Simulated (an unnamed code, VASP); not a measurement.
**Two plane-wave programs on TaS2**

```xyz
3
Lattice="1.7015 0.9824 6.4525 -1.7015 0.9824 6.4525 0.0000 -1.9648 6.4525" Properties=species:S:1:pos:R:3 pbc="T T T"
Ta    0.0000    0.0000    3.2279
S     0.0000    0.0000    8.1001
S     0.0000    0.0000   11.2623
```

Change from the starting cell: volume scaled by 1.06.

Alike in both runs: task single point; functional PBE; k mesh 9 × 9 × 9; occupations fermi-dirac, width 0.05 eV; no spin polarisation.

|  | VASP | unnamed code |
| --- | --- | --- |
| version | VASP 6.6.1 | unnamed code |
| potentials or method | VASP PAW PBE potentials, release 64 (Ta_pv, S) | unnamed-code PAW |
| plane-wave cutoff (eV) | 520 | 420 |
| valence electrons in the cell | 23 | 25 |

The unnamed code gave:

- gap on the k mesh at the Fermi level (eV): none
- pressure (GPa): -5.2
- largest component of the traceless stress (GPa): 0.92
- rms of the force components (eV/Å): 0.302

Problem. Estimate VASP's values.

Solution. gap on the k mesh at the Fermi level (eV): none; pressure (GPa): -5.2; largest component of the traceless stress (GPa): 0.93; rms of the force components (eV/Å): 0.302.

Atom by atom the forces differ by 0.000 eV/Å (rms over components). A gap of «none» marks a metal or a gap that the smearing closes. The two sets of potentials don't hold the same shells in valence.

The runs have no spin-orbit coupling, so splittings on Ta are missing.

Run times:

|  | VASP | unnamed code |
| --- | --- | --- |
| wall time | not given | 3.6 s |
| run on | 1 core | 2 threads |
| processor | AMD EPYC 9R45 (Zen 5) | Intel Xeon 6975P-C (Granite Rapids) |
| launch command | `mpirun -np 1 vasp_std > vasp.out` | `dft run input.yaml --threads 2 --pin off --max-ram 5120MiB --backend cpu --events-out ev --progress --plain --runs-dir out` |

Each run was timed once on a shared host, so it is rough. A run may also have computed things that aren't shown. The unnamed code was a development build.
